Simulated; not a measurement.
A relaxation computed with an electronic-structure code, from input to last step.

```yaml
crystal:
  lattice:
    - [4.9393879902, 0.0, 0.0]
    - [0.0, 4.9393879902, 0.0]
    - [0.0, 0.0, 2.8650214527]
  atoms:
    - { symbol: Nb, position: [0.0, 0.0, 0.0] }
    - { symbol: Nb, position: [0.5, 0.5, 0.5] }
    - { symbol: O, position: [0.2873707732, 0.2873707732, 0.0] }
    - { symbol: O, position: [0.7126292268, 0.7126292268, 0.0] }
    - { symbol: O, position: [0.7873707732, 0.2126292268, 0.5] }
    - { symbol: O, position: [0.2126292268, 0.7873707732, 0.5] }
basis:
  ecutwfc: 420
kpoints:
  mp_grid: { grid: [8, 8, 12] }
hamiltonian:
  xc: pbesol
scf:
  occupations: { method: gaussian, width: 0.1 }
output:
  forces: true
  stress: true
  eigenvalues: true
relax:
  adjacent_minimum: "off"
  f_tol: 0.01
  max_steps: 60
  cell: { stress_tol: 0.1 }
```

```bash
dft run input.yaml --threads 1 --pin off --max-ram 2560MiB --backend cpu --events-out ev --progress --plain --runs-dir out
```

Theory: DFT PBEsol, scalar-relativistic, plane waves, PAW.

Of 6 frames 5 are shown, positions in Å and forces in eV/Å; the SCF threshold varies from step to step. Steps run on the plane waves of an earlier cell, with a Pulay correction in the pressure. The basis is chosen afresh for the last frame, the zero of the energies, and at times for earlier ones too; energy and pressure step there, also at an unchanged geometry.

```xyz
6
Lattice="4.9394 0.0000 0.0000 0.0000 4.9394 0.0000 0.0000 0.0000 2.8650" Properties=species:S:1:pos:R:3:forces:R:3 pbc="T T T" step=1 free_energy_over_end_meV_per_atom=0.76 pressure_GPa=-0.18
Nb    0.0000    0.0000    0.0000    0.0000    0.0000    0.0000
Nb    2.4697    2.4697    1.4325    0.0000    0.0000    0.0000
O     1.4194    1.4194    0.0000    0.0696    0.0696    0.0000
O     3.5200    3.5200    0.0000   -0.0696   -0.0696    0.0000
O     3.8891    1.0503    1.4325    0.0696   -0.0696    0.0000
O     1.0503    3.8891    1.4325   -0.0696    0.0696    0.0000
6
Lattice="4.9207 0.0000 0.0000 0.0000 4.9207 0.0000 0.0000 0.0000 2.8884" Properties=species:S:1:pos:R:3:forces:R:3 pbc="T T T" step=2 free_energy_over_end_meV_per_atom=0.17 pressure_GPa=-0.14
Nb    0.0000    0.0000    0.0000    0.0000    0.0000    0.0000
Nb    2.4604    2.4604    1.4442    0.0000    0.0000    0.0000
O     1.4197    1.4197    0.0000    0.0503    0.0503    0.0000
O     3.5010    3.5010    0.0000   -0.0503   -0.0503    0.0000
O     3.8801    1.0406    1.4442    0.0503   -0.0503    0.0000
O     1.0406    3.8801    1.4442   -0.0503    0.0503    0.0000
6
Lattice="4.9219 0.0000 0.0000 0.0000 4.9219 0.0000 0.0000 0.0000 2.8847" Properties=species:S:1:pos:R:3:forces:R:3 pbc="T T T" step=3 free_energy_over_end_meV_per_atom=0.01 pressure_GPa=0.16
Nb    0.0000    0.0000    0.0000    0.0000    0.0000    0.0000
Nb    2.4609    2.4609    1.4423    0.0000    0.0000    0.0000
O     1.4221    1.4221    0.0000    0.0054    0.0054    0.0000
O     3.4997    3.4997    0.0000   -0.0054   -0.0054    0.0000
O     3.8831    1.0388    1.4423    0.0054   -0.0054    0.0000
O     1.0388    3.8831    1.4423   -0.0054    0.0054    0.0000
6
Lattice="4.9243 0.0000 0.0000 0.0000 4.9243 0.0000 0.0000 0.0000 2.8852" Properties=species:S:1:pos:R:3:forces:R:3 pbc="T T T" step=4 free_energy_over_end_meV_per_atom=0.07 pressure_GPa=-0.13
Nb    0.0000    0.0000    0.0000    0.0000    0.0000    0.0000
Nb    2.4621    2.4621    1.4426    0.0000    0.0000    0.0000
O     1.4233    1.4233    0.0000   -0.0014   -0.0014    0.0000
O     3.5010    3.5010    0.0000    0.0014    0.0014    0.0000
O     3.8854    1.0388    1.4426   -0.0014    0.0014    0.0000
O     1.0388    3.8854    1.4426    0.0014   -0.0014    0.0000
6
Lattice="4.9233 0.0000 0.0000 0.0000 4.9233 0.0000 0.0000 0.0000 2.8849" Properties=species:S:1:pos:R:3:forces:R:3 pbc="T T T" step=6 free_energy_over_end_meV_per_atom=0.00 pressure_GPa=0.01
Nb    0.0000    0.0000    0.0000    0.0000    0.0000    0.0000
Nb    2.4617    2.4617    1.4425    0.0000    0.0000    0.0000
O     1.4229    1.4229    0.0000    0.0001    0.0001    0.0000
O     3.5004    3.5004    0.0000   -0.0001   -0.0001    0.0000
O     3.8846    1.0388    1.4425    0.0001   -0.0001    0.0000
O     1.0388    3.8846    1.4425   -0.0001    0.0001    0.0000
```

Time: 61 s on 1 thread of Arm Neoverse V2 (shared host), peak memory 0.45 GiB.

Spin polarisation was left out, and a magnetic state may lie lower.